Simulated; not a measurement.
TiAu: equation of state with PBEsol

Crystal: TiAu.

```
Au Ti
1.0
     2.98648    0.00000    0.00000
    -1.49324    2.58636    0.00000
     0.00000    0.00000    4.55402
Au Ti
1 1
Cartesian
  0.0000 1.7242 2.2770
  0.0000 0.0000 0.0000
```

Measurements of this composition are mostly on another form, of space group No. 51.

| Item | Value |
| --- | --- |
| Program | unnamed code |
| Task | equation of state |
| Functional | PBEsol |
| Potentials or basis | all-electron LAPW, scalar-relativistic |
| Basis error allowed | 0.001 eV/atom |
| k mesh | 10 × 10 × 6 |
| Occupations | fermi-dirac, width 0.05 eV |
| Spin | no spin polarisation |

| Quantity | Value |
| --- | --- |
| Equilibrium volume | 16.64 Å³/atom |
| Bulk modulus at fixed shape and positions | 150 GPa |
| Pressure derivative of the bulk modulus | 4.9 |

Energy against volume, from the lowest point:
```csv
volume (Å³/atom),energy (meV/atom)
16.533,0.00
16.884,1.38
17.236,9.15
17.588,22.53
17.940,40.90
18.291,63.64
18.643,90.24
```

All runs of the series together: 4.3 min on 1 thread of Arm Neoverse V2, with other jobs on the host.

Caveat: the cell was scaled at fixed shape and fractional positions, which overstates the stiffness of a crystal with free parameters, most of all of layers and chains. The run has no spin-orbit coupling, so splittings on Au are missing.
